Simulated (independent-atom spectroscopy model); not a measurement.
## Neutron scattering length density of SbI₃Cl₈

Material: SbI₃Cl₈, density 3.477 g/cm³ (from a cell in the Crystallography Open Database). Calculated from tabulated bound coherent scattering lengths (real part) and cross sections, with absorption scaled as 1/v; nuclear scattering only.

Input settings:

```yaml
task: "neutron"
elements: ["Sb", "I", "Cl"]
counts: [1, 3, 8]
density: 3.477   # g/cm^3
wavelength: 2.5   # A
hydrogen: "none present"
```

Wavelength 2.5 Å.

* Scattering length density: 2.61 × 10⁻⁶ Å⁻²
* Critical q: 0.0115 Å⁻¹
* Absorption coefficient: 1.08 cm⁻¹
* Incoherent coefficient: 0.115 cm⁻¹
* N × coherent cross section (no crystal structure): 0.284 cm⁻¹
* 1/e length, absorption and incoherent: 8.37 mm
* X-ray scattering length density at Cu Kα (rₑNΣf₁, Henke): 26.1 × 10⁻⁶ Å⁻²
